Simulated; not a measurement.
# MoSe2: response to strain, part 2 of 2

Aim: deform MoSe2 (zz strain of +1 %) and compute stress, forces and field gradients with LAPW, PAW and all-electron datasets made for the crystal.

DFT LDA; a database cell (COD). «Crystal datasets» are all-electron PAW datasets made for this crystal. Earlier steps stand in the parts before.

## Step 5: Datasets made for this crystal

input.yaml reads:

```yaml
crystal:
  lattice:
    - [1.6460009463, 0.9503190894, 6.52864]
    - [-1.6460009463, 0.9503190894, 6.52864]
    - [0.0, -1.9006381789, 6.52864]
  atoms:
    - { symbol: Mo, position: [0.6667, 0.6667, 0.6667] }
    - { symbol: Se, position: [0.2503666667, 0.2503666667, 0.2503666667] }
    - { symbol: Se, position: [0.4167, 0.4167, 0.4167] }
kpoints:
  mp_grid: { grid: [13, 13, 13] }
scf:
  occupations: { method: fermi_dirac, width: 0.08 }
hamiltonian:
  xc: lda
  pseudopotentials: { kind: all_electron, datasets: crystal }
output:
  forces: true
  stress: true
  eigenvalues: true
  efg: { contact_densities: true }
```

Started as:

```bash
> dft run input.yaml --threads 1 --pin off --max-ram 6144MiB --backend cpu --events-out ev --progress --plain --runs-dir out
```

Log:

```text
basis.fft_grid_basis auto: the FFT boxes are laid along the combinations [[1, 0, -1], [0, 1, -1], [0, 0, 1]] of the cell's own vectors, 3.292, 3.292 and 6.800 Å long. The dense box has 24×24×45 points. Along the cell's own vectors, as sized, it would have 45×45×45, 3.52 times as many. Of the 6 symmetry operations that the crystal satisfies within crystal.symmetry.tolerance (time reversal apart; of a slab, those that keep its plane) the dense box along the cell's own vectors carries 6, and the one as laid loses 4 of those. basis.fft_grid_basis: typed keeps the cell's own vectors: state it where this run's energies or levels are differenced outside the engine with another run's, or held beside a run that keeps those vectors.
hamiltonian.pseudopotentials.datasets: crystal makes datasets for this crystal and solves the spheres of its atoms anew in each pass: cutoff 280.0 eV, the density's 1400.0 eV; for an error of 0.50 meV an atom under PBE, 1.5 meV for the cell; an energy difference from a run of another recipe may be off by several times the error for the cell, under r2SCAN by more, where some 0.1 meV an atom stays at smaller errors; Se in spheres of 1.122 Å, 6 of its electrons in bands, 10 on its site; Mo in spheres of 1.376 Å, 6 of its electrons in bands, 8 on its site; only band paths and densities of states list, in semicore columns, the levels of the semicore shells that are solved separately: 3d of Se, 4s of Mo, 4p of Mo
band count auto-derived: 15 (N_el = 18.0; filled up to band 9; 13 by the electrons, moments and atoms)
Mo: output.efg is read without spin–orbit coupling, which moves field gradients at and beside such atoms by some per cent and up to a factor of two; PAW files take it under magnetization.noncollinear and magnetization.spin_orbit
Engine: dft
Pseudopotentials: kind: all_electron
Pseudopotential: Mo, paw, valence charge 14, recommended cutoff 280 eV (normal), Koelling and Harmon's equation, gaussian nucleus
Pseudopotential: Se, paw, valence charge 16, recommended cutoff 280 eV (normal), Koelling and Harmon's equation, gaussian nucleus
Functional definition: SPW92
  exchange = slater_x
  correlation = pw_c
Crystal: 3 atoms, lattice volume = 61.274 Å³
Basis set: ecut = 280 eV, 659 PW (Γ), FFT grids on a1−a3, a2−a3, a3
Bands: 15, of which v1, the nominal top of the filled ones, is band 9 counted from 1 (8 counted from 0)
Symmetry: 6 space group operations
Space group: R3m (ITA 160), of the structure as read, at distance tolerance 3.9e-5 Å
k-points: 231 of 2197 (time reversal used)
Non-local potential: Mo, projectors of the file, l = 0: 1, l = 1: 1, l = 2: 2
Non-local potential: Se, projectors of the file, l = 0: 1, l = 1: 1
PAW form: soft (Blöchl's): semilocal exchange-correlation on the pseudo side does not see the compensation charge
PAW one-centre angular grid: Mo, 590 points (default); XC on its mesh's 1883 points in the sphere
PAW one-centre angular grid: Se, 110 points (default); XC on its mesh's 1835 points in the sphere
Initial density: superposition of atomic densities (neutral atoms: chi_scale 0, normalization atom)
Initial wavefunctions: pseudopotential atomic-orbital guess
Functional: x = slater, c = lda
iter 1 solved again at ethr=2.82e-2 eV; its pass at ethr=1.00e-1 eV (dr2=5.07e0 eV) is discarded
SCF iter   1: F=—  HF=-242148.184325 eV  |F-HF|=—  |Δ(HF+E_count)|=         —  Δρ=8.09e-2  dr2=5.67e0  ethr=2.82e-2  ⟨swp⟩=2.1  Hψ=19810  notcnv=0
preconditioner: auto → none  [insulator: Δε(μ)=0.879 eV  Ē_g=9.949 eV  σ=0.080 eV  W_gap=0.99  n_scr=4 (ndim 8)  ℏωp=20.1 eV  f_vac=0.000  D(μ)=0.00/eV (n_scr^D=0)  ε∞_Penn≈5.1]
SCF iter   2: F=—  HF=-242148.867139 eV  |F-HF|=—  |Δ(HF+E_count)|=   6.83e-1  Δρ=9.62e-2  dr2=1.68e1  ethr=2.82e-2  ⟨swp⟩=3.4  Hψ=10078  notcnv=0  defer=5  recentre
SCF iter   3: F=—  HF=-242147.372775 eV  |F-HF|=—  |Δ(HF+E_count)|=    1.49e0  Δρ=4.99e-2  dr2=2.87e0  ethr=2.82e-2  ⟨swp⟩=3.6  Hψ=9062  notcnv=0  defer=2
iter 4 solved again at ethr=1.41e-4 eV; its pass at ethr=1.59e-2 eV (dr2=2.53e-2 eV) is discarded
SCF iter   4: F=—  HF=-242146.920386 eV  |F-HF|=—  |Δ(HF+E_count)|=   4.52e-1  Δρ=7.06e-3  dr2=2.27e-2  ethr=1.41e-4  ⟨swp⟩=3.7  Hψ=17272  notcnv=0  defer=50
eigensolver tolerance schedule: the retry pair's looser diagonalisation over-reported the residual by 0.11 of it (diagonalisation noise at 0.12 of the residual, at the tolerance the schedule requests for it); recorded, not acted on — ethr = c·dr2/N_el stays at c = 1.0e-1
SCF iter   5: F=—  HF=-242146.909919 eV  |F-HF|=—  |Δ(HF+E_count)|=   1.05e-2  Δρ=4.99e-3  dr2=2.97e-2  ethr=1.26e-4  ⟨swp⟩=3.1  Hψ=7314  notcnv=0  defer=18
SCF iter   6: F=—  HF=-242146.905159 eV  |F-HF|=—  |Δ(HF+E_count)|=   4.76e-3  Δρ=3.97e-4  dr2=2.41e-4  ethr=1.26e-4  ⟨swp⟩=2.1  Hψ=6350  notcnv=0  defer=7
SCF iter   7: F=—  HF=-242146.905906 eV  |F-HF|=—  |Δ(HF+E_count)|=   7.48e-4  Δρ=5.80e-4  dr2=7.72e-4  ethr=1.34e-6  ⟨swp⟩=3.7  Hψ=9413  notcnv=0  defer=4
SCF iter   8: F=—  HF=-242146.905818 eV  |F-HF|=—  |Δ(HF+E_count)|=   8.80e-5  Δρ=3.31e-4  dr2=3.25e-4  ethr=1.34e-6  ⟨swp⟩=3.0  Hψ=7277  notcnv=0
SCF iter   9: F=—  HF=-242146.905761 eV  |F-HF|=—  |Δ(HF+E_count)|=   5.71e-5  Δρ=1.27e-4  dr2=4.59e-5  ethr=1.34e-6  ⟨swp⟩=2.0  Hψ=5597  notcnv=0
SCF iter  10: F=—  HF=-242146.905753 eV  |F-HF|=—  |Δ(HF+E_count)|=   7.92e-6  Δρ=2.35e-5  dr2=9.07e-7  ethr=2.55e-7  ⟨swp⟩=2.6  Hψ=5724  notcnv=0
iter 11 closing phase opened: the close's accurate solve read dr2=9.88e-8 eV against 9.38e-8 eV; the close is withheld, and while its budget lasts the loop goes on, solving accurately
SCF iter  11: F=-242146.905753 eV  HF=-242146.905753 eV  |F-HF|=7.76e-8  |Δ(HF+E_count)|=   1.28e-7  Δρ=1.05e-5  dr2=9.09e-8  ethr=5.04e-9  ⟨swp⟩=3.0  Hψ=15439  notcnv=0
SCF iter  12: F=—  HF=-242146.905753 eV  |F-HF|=—  |Δ(HF+E_count)|=   2.82e-9  Δρ=1.08e-5  dr2=9.92e-8  ethr=1.00e-12  ⟨swp⟩=2.0  Hψ=4189  notcnv=0
SCF iter  13: F=-242146.905753 eV  HF=-242146.905753 eV  |F-HF|=2.74e-8  |Δ(HF+E_count)|=   2.31e-8  Δρ=4.52e-6  dr2=2.94e-8  ethr=1.00e-12  ⟨swp⟩=4.0  Hψ=9702  notcnv=0
SCF 1 converged in 13 iterations: F = -242146.905752 eV  dr2 = 2.94e-8
  Residual-converged pass: the last iteration was solved by the pass's rule, and is the pass (adopted: true)  max |occ|·‖R‖ = 5.4e-6 eV (tolerance 6.5e-6 eV)  dr2=2.94e-8  dr2_onsite=4.96e-9
SCF converged after 13 iterations
Free energy (F): -242146.905752 eV
Harris-Foulkes:  -242146.905752 eV  (|F-HF|=2.74e-8)
Internal energy: -242146.905647 eV  (E = F + TS)
E sigma→0 (E₀):  -242146.905699 eV
Entropy (-TS):   -0.000105 eV (-0.035 meV/atom)
Past the cutoff: the bands carry plane waves up to 1.75 times it, of which those up to 1.5 times it add -0.000138 eV an atom, each by itself; the spheres take 0.000080 eV an atom off the energy for waves past 1.75 times it
By the cutoff:   a pressure is off by up to 0.005 GPa (1.2 times the spheres' own share and the shells' term, over an atom's volume, and 0.004 GPa: a bound that held against runs at twice the plane waves)
Past the cutoffs: a stress includes 0.0011 GPa for waves and charges beyond them, in addition to the slope of what the spheres take
In the spheres:  the bands' charges fall short by 8.0e-7 e at most (sound up to 1e-3), those of shells solved beside the bands by 3.9e-7 e (sound up to 5e-4)
Fermi energy:    13.418361 eV
--- Per-component energies (eV) ---
  The terms above E_closure are by the made datasets' own strengths, without shells solved beside the bands.
--- Forces (eV/Å), atoms counted from 1 ---
  atom   1  Mo     0.00000000    -0.00000000     0.10428170
  atom   2  Se     0.00000000     0.00000000    -0.31511919
  atom   3  Se     0.00000000    -0.00000000     0.21090381
  max |Σ_I F_I| component: 6.63e-5 eV/Å
--- Stress (GPa, compression-positive) ---
       -2.226491       0.000000      -0.000000
        0.000000      -2.226491      -0.000000
        0.000000      -0.000000       1.001538
  P = ⅓ Tr σ = -1.1505 GPa (-11.505 kbar)
  It holds what live shells' own plane waves past their cutoff add
--- PAW observables at the nuclei: V_zz in 10²¹ V/m², potentials from the cell's mean, atoms counted from 1 ---
  atom   1  Mo V_zz =    -7.834613   η = 0.0000   by run symmetry: allowed
            electrostatic potential = -6348.675268 V   contact ρ = 592749.239877 e/Å³
  atom   2  Se V_zz =   -10.828056   η = 0.0000   by run symmetry: allowed
            electrostatic potential = -4710.294071 V   contact ρ = 261697.654315 e/Å³
  atom   3  Se V_zz =   -10.954248   η = 0.0000   by run symmetry: allowed
            electrostatic potential = -4710.293428 V   contact ρ = 261697.709356 e/Å³
--- Band table (eV; the first three rows and the last of 231) ---
  k-point 0: bands = ["-1.9301", "-0.5299", "6.5218", "10.2748", "10.2748", "11.3065", "11.3065", "11.9666", "12.1322", "15.4598", "15.4598", "15.8922", "15.8922"]
  k-point 1: bands = ["-1.8458", "-0.4934", "6.6274", "10.0659", "10.3606", "10.9373", "11.1674", "11.9574", "12.3355", "15.2773", "15.4440", "15.5847", "15.7713"]
  k-point 2: bands = ["-1.6028", "-0.3882", "6.9171", "9.5415", "10.2727", "10.6046", "10.8279", "11.9309", "12.3026", "14.6968", "15.2040", "15.4535", "15.8911"]
  k-point 230: bands = ["-1.6312", "-0.8249", "7.5924", "9.6357", "10.0483", "10.3450", "11.1936", "11.3668", "12.9141", "15.2976", "15.5632", "15.6067", "15.7238"]
```

Wall time 75 s (1 thread of Intel Xeon Platinum 8488C (Sapphire Rapids), shared host); peak memory 1.5 GiB.

Read from it: pressure -1.15 GPa; gap on the k mesh 0.92 eV (an odd mesh misses the zone boundary); largest force 0.315 eV/Å; Vzz Mo1 -7.83 (η = 0.00), Se2 -10.83 (η = 0.00), Se3 -10.95 (η = 0.00) (10²¹ V/m²).

## Step 6: Side by side

Stress (GPa, compression positive):

```
          method     xx     yy    zz    yz    xz    xy
            LAPW  -2.22  -2.22  1.00  0.00  0.00  0.00
             PAW  -2.26  -2.26  0.96  0.00  0.00  0.00
crystal datasets  -2.23  -2.23  1.00  0.00  0.00  0.00
```

Forces (eV/Å):

```
atom  LAPW x  LAPW y  LAPW z  PAW x  PAW y   PAW z  crystal datasets x  crystal datasets y  crystal datasets z
 Mo1   0.000   0.000   0.104  0.000  0.000   0.104               0.000               0.000               0.104
 Se2   0.000   0.000  -0.315  0.000  0.000  -0.310               0.000               0.000              -0.315
 Se3   0.000   0.000   0.211  0.000  0.000   0.206               0.000               0.000               0.211
```

| method | pressure (GPa) | gap on the k mesh (eV) | largest force (eV/Å) | Vzz Mo1 (10²¹ V/m²) | Vzz Se2 (10²¹ V/m²) | Vzz Se3 (10²¹ V/m²) | SCF cycles, all passes |
| --- | --- | --- | --- | --- | --- | --- | --- |
| LAPW | -1.15 | 0.92 | 0.315 | – | – | – | 11 |
| PAW | -1.18 | 0.92 | 0.310 | -7.74 | -10.69 | -10.82 | 7 |
| crystal datasets | -1.15 | 0.92 | 0.315 | -7.83 | -10.83 | -10.95 | 13 |

## Step 7: What came out

This closing draws on all 2 parts.

| quantity | value |
| --- | --- |
| pressure | LAPW -1.15, PAW -1.18, crystal datasets -1.15 GPa |
| largest shear or deviatoric stress (LAPW) | 2.15 GPa |

The largest part of the stress beyond the pressure is 2.15 GPa in size, in the zz component; the atoms are carried along and not relaxed. No run of the undeformed cell stands beside it, so the pressure holds what the given cell had before the change. PAW: stress within 0.04 GPa of LAPW, forces within 4 meV/Å. Crystal datasets: stress within 0.01 GPa of LAPW, forces within 1 meV/Å.
